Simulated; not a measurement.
How the functional changes LaGe (COD cell start)

The compound was started in one structure type and brought to zero pressure at each level (plane-wave PAW code unnamed, Gaussian smearing of 0.05 eV, scalar-relativistic unless SOC, spin–orbit coupling, is named).

The start was a cell as deposited in COD.

The cell at PBE (neighbours within 15 % of each site's shortest distance, so a longer bond may be listed from one end only): The structure is orthorhombic, space group Cmcm (No. 63). Conventional cell: a = 4.587 Å, b = 13.897 Å, c = 6.780 Å, α = 90.00°, β = 90.00°, γ = 90.00°. La (site symmetry m2m) is surrounded by 8 Ge at 3.17 to 3.34 Å and 2 La at 3.63 Å. La (site symmetry m2m) has 6 Ge at 3.18 to 3.19 Å as nearest neighbours. Ge (site symmetry m) has 2 Ge at 2.65 to 2.85 Å as nearest neighbours.

| level | cutoff (eV) | k-mesh | final group | a (Å) | b (Å) | c (Å) | V (Å³/atom) | gap (eV) | B0 (GPa) | E_f (eV/atom) |
| --- | --- | --- | --- | --- | --- | --- | --- | --- | --- | --- |
| PBE | 420 | 8×8×4 | Cmcm | 4.587 | 13.897 | 6.780 | 27.01 | metal | 61 | -0.85 |

Task: Estimate the row for r²SCAN (500 eV, 8×8×4 mesh).

Result: final group Cmcm, a (Å) 4.581, b (Å) 13.959, c (Å) 6.747, V (Å³/atom) 26.97, gap (eV) metal, E_f (eV/atom) -0.94.

Volumes against PBE: r²SCAN −0.2 %. The formation energy spans 0.09 eV/atom over the functionals (r²SCAN lowest, PBE highest); the spread holds the functional's effect on the elements as well as on the compound.

The heavy elements are treated without spin–orbit coupling. The PAW datasets are PBE ones. E_f is the formation energy from the elements run alike, at 0 K, without zero-point energy; it is good to about 0.01 eV/atom as a calculation.

All runs used the PAW datasets of the set soft_2.

Wall time of the runs with 8 atoms in the input, where recorded: PBE fixed-volume relaxation (7 runs), 42 to 86 s each; PBE single point, 62 s; r2SCAN single point, 2.6 min; r2SCAN fixed-volume relaxation (5 runs), 2 to 5 min each. They ran on 4 threads of Arm Neoverse V1 or Intel Xeon Platinum 8488C (Sapphire Rapids). Launch command: `dft run input.yaml --threads 4 --pin off --max-ram 8192MiB --backend cpu --events-out ev --progress --plain --runs-dir out`. Each time covers all that its run computed. The hosts were shared with other jobs. The program was a development build.
